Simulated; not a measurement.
# Li2CaGeO4: a short molecular-dynamics run, part 2 of 2

A trajectory of Li2CaGeO4, a database structure with 8 atoms that was not relaxed first: 60 steps of 2 fs under a Langevin thermostat and barostat at 100 K and 10 GPa.

DFT PBE, plane waves, PAW, scalar-relativistic, no spin polarisation. The steps go on from the part before.

## 3. The output, continued

The log, continued:

```text
md step    15: t =    30.00 fs  T =    85.1 K  F+E_penalty+E_count = -8798.83115771 eV  E_kin = 0.087972 eV  conserved = -8793.43443604 eV  P_inst = 7.5819 GPa  V = 82.8334 Å³  selection 1  (6 SCF iters)
md step    16: t =    32.00 fs  T =    98.6 K  F+E_penalty+E_count = -8798.80519586 eV  E_kin = 0.101981 eV  conserved = -8793.43457610 eV  P_inst = 8.7960 GPa  V = 82.1815 Å³  selection 1  (6 SCF iters)
md step    17: t =    34.00 fs  T =   111.2 K  F+E_penalty+E_count = -8798.77295784 eV  E_kin = 0.114946 eV  conserved = -8793.43484440 eV  P_inst = 10.1650 GPa  V = 81.5395 Å³  selection 1  (6 SCF iters)
md step    18: t =    36.00 fs  T =   134.7 K  F+E_penalty+E_count = -8798.73119151 eV  E_kin = 0.139248 eV  conserved = -8793.43514962 eV  P_inst = 11.7281 GPa  V = 80.9013 Å³  selection 2  (10 SCF iters)
md step    19: t =    38.00 fs  T =   130.0 K  F+E_penalty+E_count = -8798.67767742 eV  E_kin = 0.134481 eV  conserved = -8793.43511025 eV  P_inst = 13.3647 GPa  V = 80.2624 Å³  selection 2  (8 SCF iters)
md step    20: t =    40.00 fs  T =   113.6 K  F+E_penalty+E_count = -8798.61510692 eV  E_kin = 0.117448 eV  conserved = -8793.43476350 eV  P_inst = 14.9515 GPa  V = 79.6477 Å³  selection 2  (8 SCF iters)
md step    21: t =    42.00 fs  T =   103.5 K  F+E_penalty+E_count = -8798.54587445 eV  E_kin = 0.107005 eV  conserved = -8793.43458663 eV  P_inst = 16.4679 GPa  V = 79.0670 Å³  selection 2  (5 SCF iters)
md step    22: t =    44.00 fs  T =    86.5 K  F+E_penalty+E_count = -8798.47201625 eV  E_kin = 0.089493 eV  conserved = -8793.43429719 eV  P_inst = 17.9035 GPa  V = 78.5005 Å³  selection 2  (5 SCF iters)
md step    23: t =    46.00 fs  T =    71.1 K  F+E_penalty+E_count = -8798.40347066 eV  E_kin = 0.073503 eV  conserved = -8793.43398143 eV  P_inst = 19.1211 GPa  V = 77.9815 Å³  selection 2  (6 SCF iters)
md step    24: t =    48.00 fs  T =    66.1 K  F+E_penalty+E_count = -8798.34724241 eV  E_kin = 0.068360 eV  conserved = -8793.43380639 eV  P_inst = 20.0209 GPa  V = 77.5527 Å³  selection 2  (5 SCF iters)
md step    25: t =    50.00 fs  T =    74.5 K  F+E_penalty+E_count = -8798.30266292 eV  E_kin = 0.077028 eV  conserved = -8793.43386674 eV  P_inst = 20.6254 GPa  V = 77.1950 Å³  selection 2  (6 SCF iters)
md step    26: t =    52.00 fs  T =    86.8 K  F+E_penalty+E_count = -8798.27326952 eV  E_kin = 0.089739 eV  conserved = -8793.43400165 eV  P_inst = 20.9159 GPa  V = 76.9065 Å³  selection 2  (6 SCF iters)
md step    27: t =    54.00 fs  T =    92.0 K  F+E_penalty+E_count = -8798.26357383 eV  E_kin = 0.095111 eV  conserved = -8793.43410565 eV  P_inst = 20.8180 GPa  V = 76.7267 Å³  selection 2  (6 SCF iters)
md step    28: t =    56.00 fs  T =   120.6 K  F+E_penalty+E_count = -8798.26956661 eV  E_kin = 0.124719 eV  conserved = -8793.43447438 eV  P_inst = 20.4021 GPa  V = 76.6492 Å³  selection 2  (6 SCF iters)
md step    29: t =    58.00 fs  T =   127.3 K  F+E_penalty+E_count = -8798.28603722 eV  E_kin = 0.131615 eV  conserved = -8793.43457253 eV  P_inst = 19.7112 GPa  V = 76.6701 Å³  selection 2  (6 SCF iters)
md step    30: t =    60.00 fs  T =   136.0 K  F+E_penalty+E_count = -8798.30833859 eV  E_kin = 0.140646 eV  conserved = -8793.43462682 eV  P_inst = 18.9052 GPa  V = 76.7763 Å³  selection 2  (8 SCF iters)
md step    31: t =    62.00 fs  T =   153.2 K  F+E_penalty+E_count = -8798.33124879 eV  E_kin = 0.158426 eV  conserved = -8793.43478775 eV  P_inst = 18.0819 GPa  V = 76.9320 Å³  selection 2  (5 SCF iters)
md step    32: t =    64.00 fs  T =   144.1 K  F+E_penalty+E_count = -8798.35268638 eV  E_kin = 0.148984 eV  conserved = -8793.43460548 eV  P_inst = 17.2412 GPa  V = 77.1291 Å³  selection 2  (5 SCF iters)
md step    33: t =    66.00 fs  T =   141.2 K  F+E_penalty+E_count = -8798.37424880 eV  E_kin = 0.146043 eV  conserved = -8793.43463795 eV  P_inst = 16.4367 GPa  V = 77.3715 Å³  selection 2  (5 SCF iters)
md step    34: t =    68.00 fs  T =   141.8 K  F+E_penalty+E_count = -8798.39842500 eV  E_kin = 0.146630 eV  conserved = -8793.43464831 eV  P_inst = 15.6261 GPa  V = 77.6693 Å³  selection 2  (5 SCF iters)
md step    35: t =    70.00 fs  T =   135.2 K  F+E_penalty+E_count = -8798.42635712 eV  E_kin = 0.139858 eV  conserved = -8793.43452992 eV  P_inst = 14.8648 GPa  V = 78.0222 Å³  selection 2  (6 SCF iters)
md step    36: t =    72.00 fs  T =   121.0 K  F+E_penalty+E_count = -8798.45734364 eV  E_kin = 0.125154 eV  conserved = -8793.43439988 eV  P_inst = 14.1832 GPa  V = 78.4191 Å³  selection 2  (5 SCF iters)
md step    37: t =    74.00 fs  T =   103.6 K  F+E_penalty+E_count = -8798.49083212 eV  E_kin = 0.107087 eV  conserved = -8793.43421577 eV  P_inst = 13.5536 GPa  V = 78.8430 Å³  selection 2  (6 SCF iters)
md step    38: t =    76.00 fs  T =    94.4 K  F+E_penalty+E_count = -8798.52930065 eV  E_kin = 0.097617 eV  conserved = -8793.43417597 eV  P_inst = 12.9667 GPa  V = 79.2892 Å³  selection 2  (6 SCF iters)
md step    39: t =    78.00 fs  T =   108.3 K  F+E_penalty+E_count = -8798.57356958 eV  E_kin = 0.111984 eV  conserved = -8793.43426756 eV  P_inst = 12.4653 GPa  V = 79.7540 Å³  selection 2  (6 SCF iters)
md step    40: t =    80.00 fs  T =   110.0 K  F+E_penalty+E_count = -8798.61947606 eV  E_kin = 0.113722 eV  conserved = -8793.43438394 eV  P_inst = 12.0315 GPa  V = 80.2309 Å³  selection 2  (7 SCF iters)
md step    41: t =    82.00 fs  T =   105.9 K  F+E_penalty+E_count = -8798.66379755 eV  E_kin = 0.109504 eV  conserved = -8793.43436324 eV  P_inst = 11.6265 GPa  V = 80.7246 Å³  selection 2  (7 SCF iters)
md step    42: t =    84.00 fs  T =   116.7 K  F+E_penalty+E_count = -8798.70574919 eV  E_kin = 0.120714 eV  conserved = -8793.43447761 eV  P_inst = 11.2579 GPa  V = 81.2260 Å³  selection 2  (6 SCF iters)
md step    43: t =    86.00 fs  T =   118.1 K  F+E_penalty+E_count = -8798.74501687 eV  E_kin = 0.122126 eV  conserved = -8793.43444988 eV  P_inst = 10.8513 GPa  V = 81.7338 Å³  selection 2  (6 SCF iters)
md step    44: t =    88.00 fs  T =   105.9 K  F+E_penalty+E_count = -8798.78138885 eV  E_kin = 0.109552 eV  conserved = -8793.43436855 eV  P_inst = 10.3607 GPa  V = 82.2460 Å³  selection 2  (7 SCF iters)
md step    45: t =    90.00 fs  T =   102.2 K  F+E_penalty+E_count = -8798.81394485 eV  E_kin = 0.105655 eV  conserved = -8793.43431205 eV  P_inst = 9.7739 GPa  V = 82.7698 Å³  selection 2  (7 SCF iters)
md step    46: t =    92.00 fs  T =    98.2 K  F+E_penalty+E_count = -8798.84227601 eV  E_kin = 0.101551 eV  conserved = -8793.43425273 eV  P_inst = 9.0964 GPa  V = 83.3069 Å³  selection 2  (6 SCF iters)
md step    47: t =    94.00 fs  T =    99.4 K  F+E_penalty+E_count = -8798.86502152 eV  E_kin = 0.102792 eV  conserved = -8793.43415079 eV  P_inst = 8.4010 GPa  V = 83.8344 Å³  selection 2  (6 SCF iters)
md step    48: t =    96.00 fs  T =   105.7 K  F+E_penalty+E_count = -8798.88326779 eV  E_kin = 0.109277 eV  conserved = -8793.43415931 eV  P_inst = 7.7105 GPa  V = 84.3396 Å³  selection 2  (6 SCF iters)
md step    49: t =    98.00 fs  T =   103.4 K  F+E_penalty+E_count = -8798.90028734 eV  E_kin = 0.106885 eV  conserved = -8793.43414307 eV  P_inst = 7.0140 GPa  V = 84.8189 Å³  selection 2  (6 SCF iters)
md step    50: t =   100.00 fs  T =    90.1 K  F+E_penalty+E_count = -8798.91646221 eV  E_kin = 0.093132 eV  conserved = -8793.43413748 eV  P_inst = 6.2720 GPa  V = 85.2721 Å³  selection 2  (8 SCF iters)
md step    51: t =   102.00 fs  T =    83.9 K  F+E_penalty+E_count = -8798.92985233 eV  E_kin = 0.086715 eV  conserved = -8793.43411027 eV  P_inst = 5.5340 GPa  V = 85.6937 Å³  selection 2  (6 SCF iters)
md step    52: t =   104.00 fs  T =    79.7 K  F+E_penalty+E_count = -8798.93978151 eV  E_kin = 0.082434 eV  conserved = -8793.43414418 eV  P_inst = 4.8192 GPa  V = 86.0787 Å³  selection 2  (6 SCF iters)
md step    53: t =   106.00 fs  T =    78.6 K  F+E_penalty+E_count = -8798.94524255 eV  E_kin = 0.081268 eV  conserved = -8793.43407780 eV  P_inst = 4.1506 GPa  V = 86.4180 Å³  selection 2  (5 SCF iters)
md step    54: t =   108.00 fs  T =    73.4 K  F+E_penalty+E_count = -8798.94601402 eV  E_kin = 0.075885 eV  conserved = -8793.43392492 eV  P_inst = 3.5862 GPa  V = 86.6927 Å³  selection 2  (6 SCF iters)
md step    55: t =   110.00 fs  T =    76.4 K  F+E_penalty+E_count = -8798.94498417 eV  E_kin = 0.079011 eV  conserved = -8793.43381973 eV  P_inst = 3.1256 GPa  V = 86.8817 Å³  selection 2  (6 SCF iters)
md step    56: t =   112.00 fs  T =    79.0 K  F+E_penalty+E_count = -8798.94424193 eV  E_kin = 0.081737 eV  conserved = -8793.43381809 eV  P_inst = 2.7125 GPa  V = 86.9983 Å³  selection 2  (6 SCF iters)
md step    57: t =   114.00 fs  T =    96.3 K  F+E_penalty+E_count = -8798.94479960 eV  E_kin = 0.099572 eV  conserved = -8793.43380246 eV  P_inst = 2.4086 GPa  V = 87.0377 Å³  selection 2  (6 SCF iters)
md step    58: t =   116.00 fs  T =    87.5 K  F+E_penalty+E_count = -8798.94629038 eV  E_kin = 0.090448 eV  conserved = -8793.43371275 eV  P_inst = 2.2232 GPa  V = 86.9869 Å³  selection 2  (5 SCF iters)
md step    59: t =   118.00 fs  T =    79.2 K  F+E_penalty+E_count = -8798.94917151 eV  E_kin = 0.081930 eV  conserved = -8793.43372958 eV  P_inst = 2.1705 GPa  V = 86.8752 Å³  selection 2  (5 SCF iters)
[... 11 lines left out ...]
md step    60: t =   120.00 fs  T =    81.6 K  F+E_penalty+E_count = -8798.95414112 eV  E_kin = 0.084341 eV  conserved = -8793.43387211 eV  P_inst = 2.2836 GPa  V = 86.6882 Å³  selection 2  (7 SCF iters)
Basis set: ecut = 420 eV, 1667 PW (Γ), exchange–correlation on 72×72×72 points (8 copies of the dense FFT grid, shifted against one another)
Initial wavefunctions: pseudopotential atomic-orbital guess (no wavefunctions were taken with the density)
iter 1 solved again at ethr=1.07e-8 eV; its pass at ethr=3.10e-3 eV (dr2=5.80e-6 eV) is discarded
SCF iter   1: F=—  HF=-8798.955015 eV  |F-HF|=—  |Δ(HF+E_count)|=         —  Δρ=1.88e-5  dr2=5.31e-8  ethr=1.07e-8  ⟨swp⟩=3.0  Hψ=9682  notcnv=0
preconditioner: auto → Resta (q_TF=auto, 2.521 Å⁻¹)  ε∞=3.2  [insulator: Δε(μ)=4.130 eV  Ē_g=18.464 eV  σ=0.100 eV  W_gap=1.00  n_scr=18 (ndim 8)  ℏωp=27.6 eV  f_vac=0.015  D(μ)=0.00/eV (n_scr^D=0)  ε∞_Penn≈3.2]
SCF iter   2: F=—  HF=-8798.955014 eV  |F-HF|=—  |Δ(HF+E_count)|=   8.29e-7  Δρ=8.78e-6  dr2=1.37e-8  ethr=9.83e-11  ⟨swp⟩=2.0  Hψ=2068  notcnv=0
SCF iter   3: F=-8798.955014 eV  HF=-8798.955014 eV  |F-HF|=7.27e-9  |Δ(HF+E_count)|=   2.76e-8  Δρ=3.98e-6  dr2=2.17e-9  ethr=1.48e-11  ⟨swp⟩=4.0  Hψ=3716  notcnv=0
SCF 62 converged in 3 iterations: F = -8798.955014 eV  dr2 = 2.17e-9
SCF converged after 3 iterations
Free energy (F): -8798.955014 eV
Harris-Foulkes:  -8798.955014 eV  (|F-HF|=7.27e-9)
Internal energy: -8798.955014 eV  (E = F + TS)
E sigma→0 (E₀):  -8798.955014 eV
Fermi energy:    8.009925 eV
--- Per-component energies (eV) ---
  E_band       = -447.427910
  E_kinetic    = 1141.410719
  E_local      = -4770.498344  (includes V_loc(G=0)·N_el)
  E_nonlocal   = 614.320557
  E_hartree    = 1883.846198
  E_xc         = -533.378262
  E_vxc        = -645.568676  (∫ρ·V_xc dr)
  E_paw        = -3558.364053  (= ΣΔE_a)
  E_vpaw       = -554.794636  (= ΣTr[D̂ρ^β])
  E_aug_tail   = 0.010021  (compensation charges beyond the density's cutoff)
  E_ewald      = -3576.301849
  E_smearing   = -0.000000  (= −TS)
  E_closure    = 0.000000  (closes the sum)
  Σ components = -8798.955014   (vs F -8798.955014, Δ=0.00e0)
--- Forces (eV/Å), atoms counted from 1 ---
  atom   1  O     -0.13931334    -0.79378723    -0.66780125
  atom   2  O     -0.05967505     0.45909692     0.35515149
  atom   3  O      0.16654545     0.27753899    -0.04636964
  atom   4  O     -0.22164742     0.27374189     0.04332674
  atom   5  Ca     0.07043989     0.22903291     0.11504318
  atom   6  Ge     0.42929006    -0.65045989    -0.04051988
  atom   7  Li    -0.05097199     0.33258590     0.36744261
  atom   8  Li    -0.19467383    -0.12774432    -0.12627862
  max |Σ_I F_I| component: 6.23e-6 eV/Å
--- Stress (GPa, compression-positive) ---
        3.010206      -1.213179       0.074026
       -1.213189       1.891685      -1.038096
        0.074017      -1.038088       1.633672
  P = ⅓ Tr σ = 2.1785 GPa (21.785 kbar)
--- MD trajectory: 60 steps, t = 0.0 → 120.0 fs ---
  final state: T = 81.6 K   F+E_penalty+E_count = -8798.95414112 eV   E_kin = 0.084341 eV
  conserved energy: peak-to-peak 1.437e-3 eV (1.796e-4 eV/atom) at the most on one of 2 selections of grids, which stood over 84.0 fs
  cell: V = 86.6882 Å³ at the end; means of 61 rows, the approach among them: V = 82.7015 Å³, P_inst = 9.6361 GPa
  mean static stress (GPa): xx 10.4108  yy 10.4126  zz 7.6952  yz -0.2804  xz 0.1807  xy -0.2405
  the result is of one more SCF, on plane waves selected at the last cell: its energy does not rank with the rows'
```

It took 7.9 min on 2 threads of an Arm CPU, shared host; peak memory 0.46 GiB.

## 4. Frames and traces

One step in 4; energies are changes from step 0; msd is the mean square displacement from the start, the centre of mass held:

```
time (fs)  T (K)  potential energy change (meV/atom)  conserved energy change (meV/atom)  volume (Å³/atom)  pressure (GPa)  msd Li (Å²)  msd O (Å²)  msd Ca (Å²)  msd Ge (Å²)
      0.0     88                                 0.0                                0.00             11.10             2.9        0.000       0.000        0.000        0.000
      8.0     82                                 3.0                                0.00             11.04             2.8        0.004       0.001        0.000        0.000
     16.0     71                                 9.6                                0.00             10.86             3.1        0.012       0.002        0.000        0.000
     24.0     55                                17.8                                0.00             10.60             4.7        0.015       0.004        0.001        0.000
     32.0     99                                27.8                               -0.07             10.27             8.8        0.008       0.005        0.001        0.000
     40.0    114                                51.5                               -0.10              9.96            15.0        0.005       0.005        0.001        0.000
     48.0     66                                85.0                                0.02              9.69            20.0        0.011       0.005        0.001        0.000
     56.0    121                                94.7                               -0.06              9.58            20.4        0.010       0.007        0.001        0.000
     64.0    144                                84.3                               -0.08              9.64            17.2        0.003       0.011        0.001        0.000
     72.0    121                                71.2                               -0.05              9.80            14.2        0.007       0.011        0.001        0.000
     80.0    110                                51.0                               -0.05             10.03            12.0        0.013       0.007        0.001        0.000
     88.0    106                                30.7                               -0.05             10.28            10.4        0.009       0.003        0.001        0.000
     96.0    106                                18.0                               -0.02             10.54             7.7        0.006       0.002        0.001        0.001
    104.0     80                                10.9                               -0.02             10.76             4.8        0.005       0.002        0.001        0.001
    112.0     79                                10.4                                0.02             10.87             2.7        0.006       0.003        0.001        0.001
    120.0     82                                 9.1                                0.01             10.84             2.3        0.006       0.004        0.002        0.001
```

time (fs), T (K) and a bar:
```
      0.0         88 ########
      6.0         85 ########
     10.0         74 ####
     16.0         71 ###
     20.0         63 
     26.0         63 
     32.0         99 ############
     36.0        135 ########################
     42.0        103 ##############
     46.0         71 ###
     52.0         87 ########
     58.0        127 #####################
     62.0        153 ##############################
     68.0        142 ##########################
     74.0        104 ##############
     78.0        108 ###############
     84.0        117 ##################
     88.0        106 ##############
     94.0         99 ############
    100.0         90 #########
    104.0         80 ######
    110.0         76 #####
    114.0         96 ###########
    120.0         82 ######
```

## 5. Frames from the trajectory

Extended XYZ, with forces in eV/Å:

```xyz
8
Lattice="-2.568 2.568 3.294 2.568 -2.568 3.294 2.568 2.568 -3.294" Properties=species:S:1:pos:R:3:forces:R:3 pbc="T T T" time_fs=16.0 T=71 dE=0.0765
O     1.077    1.019    1.015   -0.558    0.234   -0.244
O    -1.506    1.552    2.308    0.012   -0.290   -0.044
O     1.523    1.511    4.304    0.211    0.411   -0.354
O     1.560   -1.530    2.287   -0.539    0.278   -0.091
Ca    0.009   -0.010    3.317   -0.068    0.070   -0.192
Ge   -0.004    0.010    0.000    0.337   -0.486    0.499
Li    0.005    2.594    1.659    0.046   -0.152   -0.071
Li    2.495   -0.020    1.521    0.558   -0.063    0.497
8
Lattice="-2.527 2.527 3.242 2.527 -2.527 3.242 2.527 2.527 -3.242" Properties=species:S:1:pos:R:3:forces:R:3 pbc="T T T" time_fs=30.0 T=85 dE=0.1961
O     1.037    1.057    1.014   -0.302   -0.365   -0.387
O    -1.447    1.514    2.253   -0.490    0.055    0.238
O     1.489    1.482    4.218   -0.001    0.103    0.010
O     1.518   -1.451    2.246   -0.144   -0.372    0.143
Ca    0.004   -0.012    3.278   -0.014    0.111   -0.311
Ge   -0.011    0.000    0.005    0.702    0.317   -0.206
Li    0.019    2.547    1.594   -0.029   -0.034    0.074
Li    2.490   -0.023    1.498    0.275    0.185    0.439
8
Lattice="-2.482 2.482 3.185 2.482 -2.482 3.185 2.482 2.482 -3.185" Properties=species:S:1:pos:R:3:forces:R:3 pbc="T T T" time_fs=44.0 T=87 dE=0.5553
O     0.966    1.051    0.963    1.022    0.050    0.484
O    -1.453    1.486    2.205    0.428   -0.364   -0.383
O     1.453    1.456    4.137   -0.376   -0.405    0.494
O     1.466   -1.408    2.216   -0.068   -0.301   -0.198
Ca   -0.014   -0.003    3.212    0.133    0.111   -0.223
Ge   -0.008   -0.013    0.000   -0.207    0.884   -0.435
Li    0.037    2.488    1.521   -0.320    0.216    0.372
Li    2.559    0.039    1.605   -0.611   -0.192   -0.111
8
Lattice="-2.464 2.464 3.161 2.464 -2.464 3.161 2.464 2.464 -3.161" Properties=species:S:1:pos:R:3:forces:R:3 pbc="T T T" time_fs=60.0 T=136 dE=0.7190
O     1.008    1.053    0.966    0.074   -0.481    0.107
O    -1.423    1.440    2.148   -0.414    0.464    0.474
O     1.414    1.405    4.143    0.612    0.825   -0.446
O     1.442   -1.418    2.217   -0.396    0.144   -0.528
Ca   -0.034    0.010    3.165    0.311   -0.055   -0.077
Ge   -0.004   -0.003   -0.015    0.107   -0.482    0.664
Li   -0.021    2.487    1.559    0.197   -0.107    0.162
Li    2.508    0.036    1.648   -0.491   -0.309   -0.354
8
Lattice="-2.491 2.491 3.195 2.491 -2.491 3.195 2.491 2.491 -3.195" Properties=species:S:1:pos:R:3:forces:R:3 pbc="T T T" time_fs=76.0 T=94 dE=0.4980
O     1.071    1.027    0.996   -1.161   -0.251   -0.612
O    -1.467    1.457    2.179   -0.329    0.055    0.191
O     1.472    1.445    4.197   -0.145    0.395   -0.311
O     1.408   -1.463    2.208    0.623   -0.299    0.380
Ca   -0.042    0.011    3.181    0.200   -0.030    0.120
Ge   -0.004   -0.003   -0.020   -0.117    0.293    0.575
Li   -0.038    2.516    1.701    0.152   -0.250   -0.456
Li    2.388   -0.036    1.590    0.776    0.088    0.113
8
Lattice="-2.527 2.527 3.241 2.527 -2.527 3.241 2.527 2.527 -3.241" Properties=species:S:1:pos:R:3:forces:R:3 pbc="T T T" time_fs=90.0 T=102 dE=0.2134
O     1.015    1.006    0.982    0.278    0.582    0.212
O    -1.559    1.480    2.236    0.546   -0.185   -0.269
O     1.513    1.504    4.236   -0.710   -0.410    0.247
O     1.446   -1.525    2.215    0.317    0.226    0.279
Ca   -0.042    0.010    3.211    0.129   -0.117    0.168
Ge   -0.014    0.010   -0.010   -0.485   -0.143   -0.353
Li   -0.024    2.544    1.709   -0.167   -0.238   -0.437
Li    2.487   -0.064    1.579    0.092    0.286    0.153
8
Lattice="-2.560 2.560 3.284 2.560 -2.560 3.284 2.560 2.560 -3.284" Properties=species:S:1:pos:R:3:forces:R:3 pbc="T T T" time_fs=104.0 T=80 dE=0.0875
O     0.981    1.046    1.002    0.489    0.142    0.059
O    -1.607    1.493    2.264    0.467    0.287    0.186
O     1.510    1.521    4.271   -0.164   -0.170    0.077
O     1.507   -1.548    2.244   -0.384    0.473   -0.055
Ca   -0.050    0.000    3.238    0.176   -0.035    0.191
Ge   -0.029    0.029   -0.003   -0.057   -0.953   -0.425
Li   -0.053    2.525    1.640    0.020    0.183   -0.056
Li    2.613   -0.029    1.621   -0.546    0.073    0.023
8
Lattice="-2.566 2.566 3.292 2.566 -2.566 3.292 2.566 2.566 -3.292" Properties=species:S:1:pos:R:3:forces:R:3 pbc="T T T" time_fs=120.0 T=82 dE=0.0732
O     0.982    1.092    1.030   -0.139   -0.794   -0.668
O    -1.580    1.509    2.281   -0.060    0.459    0.355
O     1.470    1.510    4.257    0.167    0.278   -0.046
O     1.494   -1.524    2.260   -0.222    0.274    0.043
Ca   -0.056   -0.026    3.239    0.070    0.229    0.115
Ge   -0.051    0.032   -0.006    0.429   -0.650   -0.041
Li   -0.066    2.527    1.537   -0.051    0.333    0.367
Li    2.546    0.023    1.646   -0.195   -0.128   -0.126
```

## 6. What came out

This closing draws on all 2 parts. Changes of volume or cell count from the first structure of part 1.

```
                              quantity                                     value
                                length                          60 steps of 2 fs
      temperature, first and last step                               88 and 82 K
              temperature, second half              mean 105 K, from 73 to 153 K
         potential energy, second half               +38 meV/atom from the start
largest change of the conserved energy                             0.14 meV/atom
           volume, first and last step                   11.10 and 10.84 Å³/atom
 mean square displacement, second half  Li 0.007, O 0.005, Ca 0.001, Ge 0.001 Å²
```

**Reading.** Against a set 100 K the second half averages 105 K, going from 136 to 82 K over that half. The conserved energy strays from its start by at most 0.14 meV/atom, 1.2 % of the mean kinetic energy, which is good for a step of 2 fs. The farthest move is 0.17 Å, against a mean nearest distance of 1.8 Å at the start: no atom has changed site so far. The volume changes by -2.4 % from first to last step, and is still moving at the end, so it is no equilibrium value. A run of 120 fs with 8 atoms shows the motion but fixes no equilibrium value.
